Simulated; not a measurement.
## TlF: relaxation of cell and atoms

These are results of an electronic-structure code, DFT, PBEsol, all-electron LAPW, scalar-relativistic, not measurements.

Command: `dft run input.yaml --threads 1 --pin off --max-ram 2048MiB --backend cpu --events-out ev --progress --plain --runs-dir out` The run took 110 s on 1 thread of Arm Neoverse N1, on a shared host, peak memory 0.42 GiB.

```yaml
crystal:
  lattice:
    - [-1.8827865652, 1.8827865652, 3.0290887957]
    - [1.8827865652, -1.8827865652, 3.0290887957]
    - [1.8827865652, 1.8827865652, -3.0290887957]
  atoms:
    - { symbol: Tl, position: [0.0, 0.0, 0.0] }
    - { symbol: F, position: [0.5, 0.5, 0.0] }
kpoints:
  mp_grid: { grid: [9, 9, 9] }
scf:
  occupations: { method: fermi_dirac, width: 0.02 }
hamiltonian:
  xc: pbesol
  pseudopotentials: { kind: all_electron, lapw: { basis_error: 0.001 } }
output:
  forces: true
  stress: true
relax:
  f_tol: 0.005
  max_steps: 80
  cell: {}
```

Spin–orbit coupling is left out, though it moves levels of the heavy atoms by tenths of an eV or more.

The cell comes from COD entry 1533290, which wasn't checked; take it as a given geometry. The listed cell was then made from it by scaling, straining or moving an atom.

Each frame lists the cell vectors (Å), then Cartesian positions (Å); symmetry keeps all forces zero. Free energies count from the first step, -553339.0311 eV.

The walk took 5 evaluations in all; steps that aren't listed are left out.

Step 1: E = 0.0 meV, P = 0.66 GPa

```
cell -1.8828 1.8828 3.0291 1.8828 -1.8828 3.0291 1.8828 1.8828 -3.0291
Tl    0.0000    0.0000    0.0000
F     0.0000    0.0000    3.0291
```

Step 2: E = -35.5 meV, P = -0.37 GPa

```
cell -1.9239 1.9239 2.9076 1.9239 -1.9239 2.9076 1.9239 1.9239 -2.9076
Tl    0.0000    0.0000    0.0000
F     0.0000    0.0000    2.9076
```

Step 3:

```
cell -1.9348 1.9348 2.7597 1.9348 -1.9348 2.7597 1.9348 1.9348 -2.7597
Tl    0.0000    0.0000    0.0000
F     0.0000    0.0000    2.7597
```

Question: Give the energy, pressure of step 3.

Answer: E = -48.2 meV, P = 0.86 GPa
```
Tl    0.0000    0.0000    0.0000
F     0.0000    0.0000    2.7597
```

Question: How does the relaxation end?

Answer: It converges, with a = 3.908 Å, b = 3.908 Å, c = 3.908 Å, α = 120.04°, β = 120.04°, γ = 89.93° for the cell as listed; within 0.05 Å it has space group Fm-3m; smaller departures are within what the tolerances leave open. The last solve (on a basis chosen afresh for the final cell, so its energy is not quite comparable) gives E = -50.9 meV, P = 0.03 GPa:
```
cell -1.9526 1.9526 2.7648 1.9526 -1.9526 2.7648 1.9526 1.9526 -2.7648
Tl    0.0000    0.0000    0.0000
F     0.0000    0.0000    2.7648
```
